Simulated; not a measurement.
Run, Cs2SeCl6

input.yaml

```yaml
crystal:
  lattice:
    - [0.0, 5.193591, 5.193591]
    - [5.193591, 0.0, 5.193591]
    - [5.193591, 5.193591, 0.0]
  atoms:
    - { symbol: Se, position: [0.0, 0.0, 0.0] }
    - { symbol: Cs, position: [0.25, 0.25, 0.25] }
    - { symbol: Cs, position: [0.75, 0.75, 0.75] }
    - { symbol: Cl, position: [0.765, 0.235, 0.235] }
    - { symbol: Cl, position: [0.235, 0.765, 0.235] }
    - { symbol: Cl, position: [0.235, 0.765, 0.765] }
    - { symbol: Cl, position: [0.765, 0.235, 0.765] }
    - { symbol: Cl, position: [0.235, 0.235, 0.765] }
    - { symbol: Cl, position: [0.765, 0.765, 0.235] }
  symmetry: { tolerance: 0.0003 }
kpoints:
  mp_grid: { grid: [5, 5, 5], shift: [0, 0, 0] }
  band_path:
    path:
      - [0.0, 0.0, 0.0]
      - [0.5, 0.0, 0.5]
      - [0.625, 0.25, 0.625]
      - [0.375, 0.375, 0.75]
      - [0.0, 0.0, 0.0]
      - [0.5, 0.5, 0.5]
      - [0.5, 0.25, 0.75]
      - [0.5, 0.0, 0.5]
    npoints: 8
magnetization:
  spin_polarized: false
scf:
  occupations: { method: fermi_dirac }
  lower_state_search: "off"
  max_iter: 200
hamiltonian:
  pseudopotentials: { kind: paw }
  xc: pbe
basis:
  ecutwfc: 420
  fft_grid_basis: typed
output:
  forces: true
  stress: true
  eigenvalues: true
  bader: true
  populations: true
  elf: true
  write_potential: true
  volumetric_format: npy
  dos:
    e_range: [-12, 8]
    de: 0.05
    projected: { site_lists: { Cl: [Cl], Cs: [Cs], Se: [Se] } }
checkpoint:
  read: saved_state
```

The run starts from an earlier solution of this cell. 

Parts of the output:

```
SCF iter   1: F=—  Δρ=2.15e-4  dr2=9.37e-5
SCF iter   2: F=—  Δρ=1.24e-4  dr2=3.63e-5
SCF iter   3: F=—  Δρ=1.94e-5  dr2=1.63e-6
SCF iter   4: F=—  Δρ=9.39e-6  dr2=2.68e-7
SCF iter   5: F=-23298.1483 eV  Δρ=3.47e-6  dr2=2.48e-8
Free energy (F): -23298.1483 eV
Harris-Foulkes:  -23298.1483 eV  (|F-HF|=8.75e-8)
Internal energy: -23298.1483 eV  (E = F + TS)
E sigma→0 (E₀):  -23298.1483 eV
Entropy (-TS):    0.0000 eV (-0.000 meV/atom)
Fermi energy:    3.5906 eV
--- Per-component energies (eV) ---
  E_band       = -708.6037
  E_kinetic    = 1363.2664
  E_local      = -5795.2075  (includes V_loc(G=0)·N_el)
  E_nonlocal   = -357.7574
  E_hartree    = 2486.3205
  E_xc         = -1094.2055
  E_vxc        = -1081.1885  (∫ρ·V_xc dr)
  E_paw        = -16003.4117  (= ΣΔE_a)
  E_vpaw       = 189.6412  (= ΣTr[D̂ρ^β])
  E_aug_tail   =  0.0000  (compensation charges beyond the density's cutoff)
  E_ewald      = -3897.1531
  E_smearing   =  0.0000  (= −TS)
--- Forces (eV/Å), atoms counted from 1 ---
  atom   1  Se     0.0000     0.0000     0.0000
  atom   2  Cs     0.0000     0.0000     0.0000
  atom   3  Cs     0.0000     0.0000     0.0000
  atom   4  Cl    -0.0683     0.0000     0.0000
  atom   5  Cl     0.0000    -0.0683     0.0000
  atom   6  Cl     0.0683     0.0000     0.0000
  atom   7  Cl     0.0000     0.0683     0.0000
  atom   8  Cl     0.0000     0.0000    -0.0683
  atom   9  Cl     0.0000     0.0000     0.0683
--- Stress (GPa, compression-positive) ---
        0.6967       0.0000       0.0000
        0.0000       0.6967       0.0000
        0.0000       0.0000       0.6967
  P = ⅓ Tr σ = 0.6967 GPa (6.967 kbar)
--- Bader charges: 9 sites ---
  site symbol  charge [e]  shift [e]
     0     Se      1.2137     0.0006
     1     Cs      0.8716     0.0000
     2     Cs      0.8716     0.0000
     3     Cl     -0.4928     0.0001
     4     Cl     -0.4928     0.0001
     5     Cl     -0.4928     0.0001
     6     Cl     -0.4928     0.0001
     7     Cl     -0.4928     0.0001
     8     Cl     -0.4928     0.0001
```

Origin: a database entry at a rescaled volume.

Time and hardware: the run behind this (9 atoms in its input) needed 52 s (wall time) on one thread (processor not recorded). The program was a development build.
